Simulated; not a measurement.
Relaxed structure of CF4 on the (111) surface of Al, one molecule per 27.5 Å² (the molecule's atoms stand last):

```yaml
crystal:
  lattice:
    - [5.63242, 0.00000, 0.00000]
    - [-2.81621, 4.87782, 0.00000]
    - [0.00000, 0.00000, 24.85196]
  atoms:
    - { symbol: Al, position: [0.33333, 0.16667, 0.32191] }
    - { symbol: Al, position: [0.33333, 0.66667, 0.32191] }
    - { symbol: Al, position: [0.83333, 0.16667, 0.32191] }
    - { symbol: Al, position: [0.83333, 0.66667, 0.32191] }
    - { symbol: Al, position: [0.66684, 0.33334, 0.41423] }
    - { symbol: Al, position: [0.66685, 0.83354, 0.41423] }
    - { symbol: Al, position: [0.16676, 0.33340, 0.41421] }
    - { symbol: Al, position: [0.16687, 0.83342, 0.41426] }
    - { symbol: Al, position: [0.00034, 0.50017, 0.50658] }
    - { symbol: Al, position: [0.00040, 0.00015, 0.50655] }
    - { symbol: Al, position: [0.50057, 0.50031, 0.50634] }
    - { symbol: Al, position: [0.50040, 0.00018, 0.50668] }
    - { symbol: F, position: [0.03669, 0.11281, 0.65551] }
    - { symbol: C, position: [0.25463, 0.34359, 0.67288] }
    - { symbol: F, position: [0.24069, 0.55999, 0.65483] }
    - { symbol: F, position: [0.25735, 0.34596, 0.72668] }
    - { symbol: F, position: [0.48366, 0.35579, 0.65459] }
```

Level of theory: DFT PBE+D3(BJ), scalar-relativistic, plane waves, PAW. Cutoff 420 eV; k points 4×4×1 on the computed 17-atom cell (Γ-centred); Gaussian smearing, width 0.10 eV; no spin polarisation. The cell repeats along c with a dipole correction in the vacuum.

The slab and the molecular layer are also computed alone at these places.

Q: How does the adsorption energy per molecule split into interaction and deformation?

A: E_ads = -0.142 eV: interaction of the rigid parts -0.111 eV, deformation of the slab +0.002 eV, deformation of the molecule with its lateral interactions -0.033 eV.

Q: How much charge moves across the plane at z = 14.43 Å, midway between slab and molecule?

A: No net charge (under 0.01 e); half the integral of |Δρ| is 0.01 e.

Q: How does the density difference (whole less rigid parts, positive where electrons gather), summed over the plane, run along c?

A:
| z (Å) | Δρ (e/Å) |
| --- | --- |
| 6.07 | 0.000 |
| 6.35 | 0.000 |
| 6.49 | 0.000 |
| 6.77 | 0.000 |
| 6.90 | 0.000 |
| 7.18 | 0.000 |
| 7.32 | 0.000 |
| 7.59 | -0.001 |
| 7.73 | -0.001 |
| 8.01 | -0.001 |
| 8.15 | -0.001 |
| 8.42 | 0.000 |
| 8.56 | 0.000 |
| 8.84 | 0.001 |
| 8.97 | 0.001 |
| 9.25 | 0.000 |
| 9.39 | 0.000 |
| 9.66 | -0.001 |
| 9.80 | -0.001 |
| 10.08 | -0.001 |
| 10.22 | -0.001 |
| 10.49 | 0.000 |
| 10.63 | 0.001 |
| 10.91 | 0.001 |
| 11.05 | 0.001 |
| 11.32 | 0.000 |
| 11.46 | 0.000 |
| 11.74 | -0.002 |
| 11.87 | -0.002 |
| 12.15 | -0.001 |
| 12.29 | 0.000 |
| 12.56 | 0.002 |
| 12.70 | 0.003 |
| 12.98 | 0.005 |
| 13.12 | 0.006 |
| 13.39 | 0.005 |
| 13.53 | 0.004 |
| 13.81 | 0.002 |
| 13.94 | 0.001 |
| 14.22 | 0.000 |
| 14.36 | 0.000 |
| 14.64 | 0.000 |
| 14.77 | 0.000 |
| 15.05 | 0.000 |
| 15.19 | 0.000 |
| 15.46 | -0.003 |
| 15.60 | -0.004 |
| 15.88 | -0.005 |
| 16.02 | -0.004 |
| 16.29 | -0.001 |
| 16.43 | -0.003 |
| 16.71 | -0.003 |
| 16.84 | -0.002 |
| 17.12 | 0.000 |
| 17.26 | 0.000 |
| 17.53 | 0.000 |
| 17.67 | 0.000 |
| 17.95 | 0.000 |
| 18.09 | 0.000 |
| 18.36 | 0.000 |
| 18.50 | 0.000 |
| 18.78 | 0.000 |
| 18.92 | 0.000 |
| 19.19 | 0.000 |
| 19.33 | 0.000 |
| 19.61 | 0.000 |
| 19.74 | 0.000 |
| 20.02 | 0.000 |
| 20.16 | 0.000 |
| 20.43 | 0.000 |

Spin polarisation was left out, and a magnetic state may lie lower.

Wall-clock times, where recorded: PBE+D3(BJ) cell relaxation, 2.6 s on 2 threads; PBE+D3(BJ) single point (3 runs, 5 to 17 atoms), 2.2 to 5.3 s each on 4 threads; PBE+D3(BJ) relaxation (4 runs, 5 to 17 atoms), 6.5 to 79 s each on 2 to 4 threads. They ran on various Arm Neoverse and Intel Xeon processors. Launch command of the longest: `dft run input.yaml --threads 4 --pin off --max-ram 10240MiB --backend cpu --events-out ev --progress --plain --runs-dir out`. Each time covers all that its run computed. The hosts were shared with other jobs. The program was a development build.
